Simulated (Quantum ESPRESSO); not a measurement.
A run of Quantum ESPRESSO 7.5 is set up as follows.

File pw.in:

```
&CONTROL
  calculation = 'scf'
  prefix = 'pwscf'
  outdir = './tmp'
  pseudo_dir = './pseudo'
  tprnfor = .true.
  tstress = .true.
  disk_io = 'low'
/
&SYSTEM
  ibrav = 0
  celldm(1) = 8
  nat = 2
  ntyp = 2
  ecutwfc = 70
  ecutrho = 560
  nbnd = 15
  input_dft = 'b86bpbe'
  occupations = 'smearing'
  smearing = 'fd'
  degauss = 0.00367493
/
&ELECTRONS
  conv_thr = 4d-10
  electron_maxstep = 120
  mixing_beta = 0.5
/
ATOMIC_SPECIES
Ga    69.7230 Ga.pbe-dn-kjpaw_psl.1.0.0.UPF
N     14.0070 N.pbe-n-radius_5.UPF
CELL_PARAMETERS alat
  0.0000000000000   0.5043761702144   0.5043761702144
  0.5043761702144   0.0000000000000   0.5043761702144
  0.5043761702144   0.5043761702144   0.0000000000000
ATOMIC_POSITIONS crystal
Ga    -0.0316240000    0.0015270000   -0.0211920000
N      0.5012880000    0.5254480000    0.5128900000
K_POINTS automatic
8 8 8 0 0 0
```

scf2.in

```
&CONTROL
  calculation = 'scf'
  prefix = 'pwscf'
  outdir = './tmp'
  pseudo_dir = './pseudo'
  tprnfor = .true.
  tstress = .true.
  disk_io = 'low'
/
&SYSTEM
  ibrav = 0
  celldm(1) = 8
  nat = 2
  ntyp = 2
  ecutwfc = 70
  ecutrho = 560
  nbnd = 15
  input_dft = 'b86bpbe'
  occupations = 'fixed'
/
&ELECTRONS
  conv_thr = 1d-11
  electron_maxstep = 120
  mixing_beta = 0.5
  startingpot = 'file'
  startingwfc = 'file'
/
ATOMIC_SPECIES
Ga    69.7230 Ga.pbe-dn-kjpaw_psl.1.0.0.UPF
N     14.0070 N.pbe-n-radius_5.UPF
CELL_PARAMETERS alat
  0.0000000000000   0.5043761702144   0.5043761702144
  0.5043761702144   0.0000000000000   0.5043761702144
  0.5043761702144   0.5043761702144   0.0000000000000
ATOMIC_POSITIONS crystal
Ga    -0.0316240000    0.0015270000   -0.0211920000
N      0.5012880000    0.5254480000    0.5128900000
K_POINTS automatic
8 8 8 0 0 0
```

File berry1.in:

```
&CONTROL
  calculation = 'nscf'
  prefix = 'pwscf'
  outdir = './tmp'
  pseudo_dir = './pseudo'
  disk_io = 'low'
  lberry = .true.
  gdir = 1
  nppstr = 16
/
&SYSTEM
  ibrav = 0
  celldm(1) = 8
  nat = 2
  ntyp = 2
  ecutwfc = 70
  ecutrho = 560
  input_dft = 'b86bpbe'
  occupations = 'fixed'
  nosym = .true.
/
&ELECTRONS
  conv_thr = 1d-09
  electron_maxstep = 120
  mixing_beta = 0.5
  diago_david_ndim = 4
  startingwfc = 'random'
/
ATOMIC_SPECIES
Ga    69.7230 Ga.pbe-dn-kjpaw_psl.1.0.0.UPF
N     14.0070 N.pbe-n-radius_5.UPF
CELL_PARAMETERS alat
  0.0000000000000   0.5043761702144   0.5043761702144
  0.5043761702144   0.0000000000000   0.5043761702144
  0.5043761702144   0.5043761702144   0.0000000000000
ATOMIC_POSITIONS crystal
Ga    -0.0316240000    0.0015270000   -0.0211920000
N      0.5012880000    0.5254480000    0.5128900000
K_POINTS automatic
16 8 8 0 0 0
```

berry2.in

```
&CONTROL
  calculation = 'nscf'
  prefix = 'pwscf'
  outdir = './tmp'
  pseudo_dir = './pseudo'
  disk_io = 'low'
  lberry = .true.
  gdir = 2
  nppstr = 16
/
&SYSTEM
  ibrav = 0
  celldm(1) = 8
  nat = 2
  ntyp = 2
  ecutwfc = 70
  ecutrho = 560
  input_dft = 'b86bpbe'
  occupations = 'fixed'
  nosym = .true.
/
&ELECTRONS
  conv_thr = 1d-09
  electron_maxstep = 120
  mixing_beta = 0.5
  diago_david_ndim = 4
  startingwfc = 'random'
/
ATOMIC_SPECIES
Ga    69.7230 Ga.pbe-dn-kjpaw_psl.1.0.0.UPF
N     14.0070 N.pbe-n-radius_5.UPF
CELL_PARAMETERS alat
  0.0000000000000   0.5043761702144   0.5043761702144
  0.5043761702144   0.0000000000000   0.5043761702144
  0.5043761702144   0.5043761702144   0.0000000000000
ATOMIC_POSITIONS crystal
Ga    -0.0316240000    0.0015270000   -0.0211920000
N      0.5012880000    0.5254480000    0.5128900000
K_POINTS automatic
8 16 8 0 0 0
```

File berry3.in:

```
&CONTROL
  calculation = 'nscf'
  prefix = 'pwscf'
  outdir = './tmp'
  pseudo_dir = './pseudo'
  disk_io = 'low'
  lberry = .true.
  gdir = 3
  nppstr = 16
/
&SYSTEM
  ibrav = 0
  celldm(1) = 8
  nat = 2
  ntyp = 2
  ecutwfc = 70
  ecutrho = 560
  input_dft = 'b86bpbe'
  occupations = 'fixed'
  nosym = .true.
/
&ELECTRONS
  conv_thr = 1d-09
  electron_maxstep = 120
  mixing_beta = 0.5
  diago_david_ndim = 4
  startingwfc = 'random'
/
ATOMIC_SPECIES
Ga    69.7230 Ga.pbe-dn-kjpaw_psl.1.0.0.UPF
N     14.0070 N.pbe-n-radius_5.UPF
CELL_PARAMETERS alat
  0.0000000000000   0.5043761702144   0.5043761702144
  0.5043761702144   0.0000000000000   0.5043761702144
  0.5043761702144   0.5043761702144   0.0000000000000
ATOMIC_POSITIONS crystal
Ga    -0.0316240000    0.0015270000   -0.0211920000
N      0.5012880000    0.5254480000    0.5128900000
K_POINTS automatic
8 8 16 0 0 0
```

Potentials or basis: SSSP 1.3 efficiency PBE.

The run is started by

```console
$ OMP_NUM_THREADS=1 pw.x -in pw.in > pw.out
$ OMP_NUM_THREADS=1 pw.x -in scf2.in > scf2.out
$ OMP_NUM_THREADS=1 pw.x -in berry1.in > berry1.out
$ OMP_NUM_THREADS=1 pw.x -in berry2.in > berry2.out
$ OMP_NUM_THREADS=1 pw.x -in berry3.in > berry3.out
```

Task: What does it give for the pressure?

Result: 5.8 GPa.

Task: Estimate the largest force.

Result: 0.444 eV/Å.

Task: Predict the band gap on the k mesh.

Result: 0.52 eV, indirect (least direct gap 2.17 eV).

Stress tensor (GPa, compression positive):
```
5.18 0.11 0.13
0.11 7.37 0.11
0.13 0.11 4.92
```

Caveat: the potentials were made for another functional, which shifts forces and pressure. A k mesh can miss the band edges.

Cost: the Quantum ESPRESSO run behind this (2 atoms in its input) took 7.4 min (wall time) on one thread of Arm Neoverse V1. The host was shared with other jobs, which can slow a run.
